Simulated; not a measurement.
# Cs3ZnCl5: Zn-67 NMR of the central transition

Cell: a Materials Project structure (computed, not necessarily an observed phase), taken as it stands.

```cif
data_structure
_symmetry_space_group_name_H-M 'P 1'
_symmetry_Int_Tables_number 1
_cell_length_a 9.7722
_cell_length_b 9.7722
_cell_length_c 9.7722
_cell_angle_alpha 123.415
_cell_angle_beta 123.415
_cell_angle_gamma 84.180
_cell_volume 622.29
loop_
_atom_site_label
_atom_site_type_symbol
_atom_site_fract_x
_atom_site_fract_y
_atom_site_fract_z
_atom_site_occupancy
Cs1 Cs 0.16349 0.66349 0.82697 1
Cs2 Cs 0.33651 0.16349 0.50000 1
Cs3 Cs 0.25000 0.25000 0.00000 1
Cs4 Cs 0.83651 0.33651 0.17303 1
Cs5 Cs 0.75000 0.75000 0.00000 1
Cs6 Cs 0.66349 0.83651 0.50000 1
Zn7 Zn 0.75000 0.25000 0.50000 1
Zn8 Zn 0.25000 0.75000 0.50000 1
Cl9 Cl 0.98166 0.20239 0.50000 1
Cl10 Cl 0.70239 0.48166 0.50000 1
Cl11 Cl 0.01834 0.79761 0.50000 1
Cl12 Cl 0.00000 0.00000 0.00000 1
Cl13 Cl 0.20239 0.70239 0.22073 1
Cl14 Cl 0.79761 0.29761 0.77927 1
Cl15 Cl 0.48166 0.98166 0.77927 1
Cl16 Cl 0.29761 0.51834 0.50000 1
Cl17 Cl 0.51834 0.01834 0.22073 1
Cl18 Cl 0.50000 0.50000 0.00000 1
```

Atoms are numbered from 1 in the order listed; like atoms form one site, named after its first atom.

Level of theory: DFT, PBE, plane waves and PAW, scalar-relativistic, 420 eV cutoff, Γ-centred 4×4×4 k-points, Fermi–Dirac smearing 0.02 eV.

Zn-67 has I = 5/2 and Q = 122.0 mb (Pyykkö 2018); at 9.4 T its Larmor frequency is ν₀ = 25.1 MHz. Only the quadrupole interaction is simulated: positions count from each site's isotropic chemical shift, and J coupling is left out, as are shift anisotropy and dipolar coupling, which fast spinning averages.

**Question.** Simulate the second-order pattern (fast magic-angle spinning, Gaussian broadening 0.05 kHz) of site Zn (4 Cl at 2.26 Å).

**Answer.** The calculation gives C_Q = -1.37 MHz and η = 0.00, so ν_Q = 0.205 MHz and the centre of gravity lies at -17.8 ppm (-0.447 kHz).

```tsv
offset (kHz)	height
-1.166	0
-1.139	1
-1.111	3
-1.084	5
-1.057	5
-1.029	5
-1.002	5
-0.974	6
-0.947	6
-0.920	6
-0.892	6
-0.865	6
-0.837	6
-0.810	6
-0.783	6
-0.755	8
-0.728	24
-0.701	64
-0.673	76
-0.646	59
-0.618	48
-0.591	43
-0.564	40
-0.536	38
-0.509	38
-0.481	37
-0.454	37
-0.427	37
-0.399	38
-0.372	39
-0.344	40
-0.317	42
-0.290	46
-0.262	50
-0.235	59
-0.207	77
-0.180	100
-0.153	70
-0.125	16
-0.098	1
```

An axis of threefold or higher order runs through Zn, so V_zz lies along it and η is zero.

Hardware: 1 thread of AMD EPYC 7R43 64-Core Processor (Zen 3) (x86_64; 48 cores open to the job, memory cap 2.5 GiB, no GPU), a shared host with a load of 0.6 a core. Wall time 99 s, CPU time 99 s, peak memory 1.3 GiB.
